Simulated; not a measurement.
# Sm on a Ca site in CaF2: two starts of the same cell

Computed with a plane-wave PAW code (scalar-relativistic, PAW set soft_2): r2SCAN, collinear spin, 500 eV cutoff, k-mesh 2×2×2.

The host crystal:

```
Ca F
1.0
     0.00000    2.71961    2.71961
     2.71961    0.00000    2.71961
     2.71961    2.71961    0.00000
Ca F
1 2
Direct
  0.00000 0.00000 0.00000
  0.75000 0.75000 0.75000
  0.25000 0.25000 0.25000
```

The dopant sits at (0.000, 0.000, 0.000) in fractions of that cell, in a supercell of 24 atoms (matrix rows [[0,-2,2],[0,0,2],[-2,0,2]]). It takes 1 of 8 such atoms, so the crystal is heavily doped. The two runs start Sm with different moments and its neighbours at different distances; then the atoms relax.

```json
{"start": "first (2.36 Å to the neighbours)", "starting moment on Sm (μB)": "6", "final moment along the start's (μB)": "5.70", "moment of the cell (μB)": "6.00", "4f electrons (Löwdin, with covalent weight)": "6.0", "nearest neighbours (Å)": "8 F at 2.43", "gap on the mesh (eV)": "0.33", "carrier in a band of the host": "no"}
{"start": "second (2.33 Å to the neighbours)", "starting moment on Sm (μB)": "5", "final moment along the start's (μB)": "5.70", "moment of the cell (μB)": "6.00", "4f electrons (Löwdin, with covalent weight)": "6.0", "nearest neighbours (Å)": "8 F at 2.43 to 2.44", "gap on the mesh (eV)": "0.34", "carrier in a band of the host": "no"}
```

Question: Which start ends lower?

Answer: Neither: both end within 0.01 eV, with a moment that matches Sm2+ (4f6).

Caveats: 4f shell without a U, which puts 4f levels too near the Fermi level; open f or d shells may hold a state above the lowest; the supercell is small; the atoms kept the symmetry of the start, so a distorted state could lie lower; a known weakness of the program can leave open 4f or 5f shells on a higher state.

Timing: 7 of the runs behind this took 0.99 to 57 s of wall time each (median 8.9 s), on 8 threads of Arm Neoverse V1. For example: r2SCAN single point (24 atoms), 3.1 s; r2SCAN cell relaxation (3 atoms), 3.1 s; r2SCAN phonon run, 8.9 s; r2SCAN relaxation (3 runs, 24 atoms), 34 to 57 s each. Launch command: `dft run input.yaml --threads 8 --pin off --max-ram 14336MiB --backend cpu --events-out ev --progress --plain --runs-dir out`. The times give a sense of scale, and aren't a controlled comparison. The machines were shared with other jobs. The program was a development build.
